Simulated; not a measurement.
Runs of the program on GaSb. Symmetry: F-43m, No. 216, cubic system. The conventional cell has a = 6.118 Å, b = 6.118 Å, c = 6.118 Å, α = 90.00°, β = 90.00°, γ = 90.00°. Around Sb (site symmetry -43m) lie 4 Ga at 2.65 Å. Ga (site symmetry -43m) has 4 Sb at 2.65 Å as nearest neighbours.

```csv
task,level,spin,cell,cutoff (eV),pressure (GPa),V0 of scaled cells (Å³/atom),relaxed volume (Å³/atom),B0 (GPa)
equation of state,r2SCAN,off,as given,500,-,28.82,-,53
relaxation of cell and atoms,rPW86-PBE+rVV10,off,relaxed,420,0.0,-,(b),-
equation of state,PBEsol,"SOC, no magnetisation",as given,420,-,28.56,-,51
relaxation of cell and atoms,exchange-only PBE,off,relaxed,420,0.0,-,(a),-
relaxation of cell and atoms,RPBE+D4,off,relaxed,420,0.0,-,28.05,-
```

Alike in all rows: potentials or basis built-in PAW; k mesh 8 × 8 × 8; smearing fermi-dirac 0.05 eV.

Question: Fill in the values left out.

Answer: (a) 36.32; (b) 30.44.

Caveats: the plane-wave basis is chosen anew once the cell has moved, so the energies of steps on either side of that aren't comparable (some runs); the PAW data sets come from PBE, with cores solved anew for the run's functional, which leaves a small shift of forces and pressure (some runs); the PAW data sets were made with another functional, which shifts forces and pressure a little (some runs); the volume moved by over 15 % (some runs); the volume moved by +27 % from the deposited cell, more than functionals usually miss (some runs).

Runs at the PBE level aren't shown here.

Run times: 5 timed runs behind this (inputs of 2 atoms) needed 6.4 to 58 s of wall time each (median 14 s), on 2 threads of Arm Neoverse V2. Among them: RPBE+D4 cell relaxation, 6.4 s; r2SCAN equation of state, 31 s; PBEsol equation of state with spin-orbit coupling, 58 s. The times give a sense of scale, and aren't a controlled comparison. The hosts were shared with other jobs. The program was a development build.
